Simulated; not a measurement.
## ¹⁴N nuclear quadrupole resonance in YbH4N2

Cell: a refined structure from the COD, taken as it stands.

Space group I4_1/amd:1 (No. 141); a = 5.1960, c = 10.4129 Å.

| site | Wyckoff | site symmetry | x | y | z |
| --- | --- | --- | --- | --- | --- |
| Yb | 4a | -4m2 | 0.0000 | 0.0000 | 0.0000 |
| H | 16h | .m. | 0.1570 | 0.0000 | 0.3079 |
| N | 8e | 2mm. | 0.0000 | 0.0000 | 0.2481 |

One atom of each set is listed; the run and its k-mesh use a cell of 14 atoms with edges of 6.37, 6.37, 6.37 Å.

Computed with an electronic-structure code: DFT, PBE, plane waves and PAW (field gradients read without the response of the frozen cores, which leaves them typically 4 to 6 % off), scalar-relativistic, 420 eV cutoff, Γ-centred 9×9×9 k-points, Fermi–Dirac smearing 0.05 eV.

¹⁴N: I = 1, Q = 20.44 mb (year-2017 value). Static lattice, zero field.

**Question.** The simulated lines lie at 1.44, 1.76, 3.21 MHz. What are |C_Q|, η and |V_zz| at N?

**Answer.** For I = 1 the lines are ν± = (3/4)|C_Q|(1 ± η/3) and ν₀ = |C_Q|η/2. Here |C_Q| = 3.32 MHz, η = 0.87 and |V_zz| = 6.71 × 10²¹ V/m². The calculation gives V_zz negative; the lines don't show the sign. The site has 2 H at 1.03 Å, angle 105°; also 3 Yb at 2.58–2.60 Å.

The largest force is 0.9 eV/Å, so the atoms aren't at the calculated equilibrium and relaxing them would move these values. The run finds no gap above 0.1 eV (a metal, or nearly one), so the gradients can move by 10 % or more with the k-mesh. Semilocal functionals can leave a metal where correlation in the d or f shell opens a gap in the real compound, and that would change the values at and beside Yb.

The run behind this (14 atoms in its input) needed 34 s (wall time) on one thread of Intel Xeon Platinum 8488C (Sapphire Rapids), with a peak memory of 0.73 GiB. The command was `dft run input.yaml --threads 1 --pin off --max-ram 3072MiB --backend cpu --events-out ev --progress --plain --runs-dir out`. The host was shared, and the program was a development build.
